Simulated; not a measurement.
**CaF2 under changes of volume**

One of the cells (14.167 Å³/atom); the others are scaled copies at fixed shape and fractional positions:

```
CELL_PARAMETERS angstrom
3.74957 0.00000 0.00000
0.00000 3.74957 0.00000
0.00000 0.00000 3.02289
ATOMIC_POSITIONS crystal
Ca 0.00000 0.00000 0.50000
F 0.50000 0.00000 0.00000
F 0.00000 0.50000 0.00000
```

The cell comes from a database or a generator and needn't be the stable form of this composition.

- Program: an electronic-structure code
- Functional: r2SCAN
- Potentials or basis: built-in PAW
- Cutoff: 500 eV (not typed: the program's choice for these potentials)
- k mesh: 7 × 7 × 9
- Occupations: fermi-dirac, width 0.05 eV
- Spin: no spin polarisation

```csv
volume (Å³/atom),energy over the lowest point (meV/atom),pressure (GPa),gap on the mesh (eV)
13.317,?,?,?
13.600,0.00,-0.1,5.87
13.883,1.75,-1.8,5.87
14.167,6.34,-3.3,5.87
14.450,13.46,-4.7,5.86
14.733,22.83,-5.9,5.85
15.017,34.21,-7.0,5.84
```

**Question.** What does the run at 13.317 Å³/atom give?

**Answer.** Energy over the lowest point 1.44 meV/atom; pressure 1.8 GPa; gap on the mesh 5.87 eV.

Worked out: A Birch-Murnaghan fit of order 3 (a polynomial in V^(-2/3)) to the other rows has its minimum at 13.58 Å³/atom, just outside them, with B0 = V·E''(V) = 88 GPa and B' = 4.7 at fixed shape and positions, which overstates the stiffness. It gives 1.47 meV/atom at 13.317 Å³/atom, against the run's 1.44, and -dE/dV = 1.8 GPa, against 1.8. A straight line through the other rows of the gap, of slope -0.315 eV per unit of ln V, extrapolates to 5.88 eV, against the run's 5.87.

Energies are extrapolated to zero smearing.

Caveats: odd divisions of the mesh miss points on the zone boundary, where band edges often lie, so the gap on the mesh can be too wide; the PAW data sets come from PBE, with cores solved anew for the run's functional, which leaves a small shift of forces and pressure.

A mesh can miss the band edges.

Timing: 7 timed runs behind this (r2SCAN single point; inputs of 3 atoms) needed 3.2 to 5.1 s of wall time each (median 4 s), on one thread of Intel Xeon at 2.3 GHz. Launch command: `dft run input.yaml --threads 1 --pin off --max-ram 3584MiB --backend cpu --events-out ev --progress --plain --runs-dir out`. The hosts were shared, so the times are rough. The program was a development build.
